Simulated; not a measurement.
# Deforming AgI

```
Ag I
1.0
     4.58000    0.00000    0.00000
     0.00000    4.58000    0.00000
     0.00000    0.00000    6.00000
Ag I
2 2
Direct
  0.00000 0.00000 0.00000
  0.50000 0.50000 0.00000
  0.50000 0.00000 0.30000
  0.00000 0.50000 0.70000
```

Atoms are numbered in the order listed.

The cell is COD entry 1509387, as deposited and not checked against the literature; nothing was relaxed.

Spin–orbit coupling is left out, though it moves levels of the heavy atoms by tenths of an eV or more.

Computed with DFT, PBEsol, all-electron LAPW, scalar-relativistic.

Settings: a Γ-centred 5×5×4 k mesh, Fermi–Dirac smearing of 0.01 eV, basis error target 1 meV/atom, no spin polarisation.

The unchanged cell is at -2.22 GPa.

x, y and z are the Cartesian axes of the cell as listed; fractional coordinates follow a strain, and an engineering shear is twice the off-diagonal strain component.

One change gave: energy change +4 meV/atom; stress change (xx, yy, zz, yz, xz, xy) 0.10, 0.10, 0.11, -0.61, -0.61, -0.07 GPa, compression positive; change of the force on I4 (0.092, 0.092, -0.015) eV/Å; gap on the k mesh 1.18 → 1.13 eV. Which change was it?
A. equal xy, yz and zx engineering shear strains of -1 %
B. equal xy, yz and zx engineering shear strains of +3 %
C. equal xy, yz and zx engineering shear strains of +1 %
D. equal xy, yz and zx engineering shear strains of +2 %
E. equal xy, yz and zx engineering shear strains of -3 %
F. equal xy, yz and zx engineering shear strains of -2 %

B. For equal xy, yz and zx engineering shear strains of -3 %: energy change +4 meV/atom; stress change (xx, yy, zz, yz, xz, xy) 0.10, 0.10, 0.11, 0.63, 0.63, 0.08 GPa, compression positive; change of the force on Ag1 (-0.081, 0.081, 0.000) eV/Å; gap on the k mesh 1.18 → 1.11 eV. For equal xy, yz and zx engineering shear strains of -1 %: energy change under 1 meV/atom; stress change (xx, yy, zz, yz, xz, xy) 0.01, 0.01, 0.01, 0.21, 0.21, 0.02 GPa, compression positive; change of the force on I3 (0.028, 0.028, 0.001) eV/Å; gap on the k mesh 1.18 → 1.16 eV. For equal xy, yz and zx engineering shear strains of +2 %: energy change +2 meV/atom; stress change (xx, yy, zz, yz, xz, xy) 0.04, 0.04, 0.05, -0.41, -0.41, -0.04 GPa, compression positive; change of the force on I4 (0.060, 0.060, -0.007) eV/Å; gap on the k mesh 1.18 → 1.14 eV. For equal xy, yz and zx engineering shear strains of -2 %: energy change +2 meV/atom; stress change (xx, yy, zz, yz, xz, xy) 0.04, 0.04, 0.05, 0.42, 0.42, 0.05 GPa, compression positive; change of the force on I3 (0.055, 0.055, 0.006) eV/Å; gap on the k mesh 1.18 → 1.14 eV. For equal xy, yz and zx engineering shear strains of +1 %: energy change under 1 meV/atom; stress change (xx, yy, zz, yz, xz, xy) 0.01, 0.01, 0.01, -0.21, -0.21, -0.02 GPa, compression positive; change of the force on I4 (0.029, 0.029, -0.002) eV/Å; gap on the k mesh 1.18 → 1.16 eV.

Cost: 7 timed runs behind this (inputs of 4 atoms) took 28 to 93 s of wall time each (median 41 s), on one thread of various Arm Neoverse and Intel Xeon processors. Launch command: `dft run input.yaml --threads 1 --pin off --max-ram 6144MiB --backend cpu --events-out ev --progress --plain --runs-dir out`. The hosts were shared, and the program was a development build.
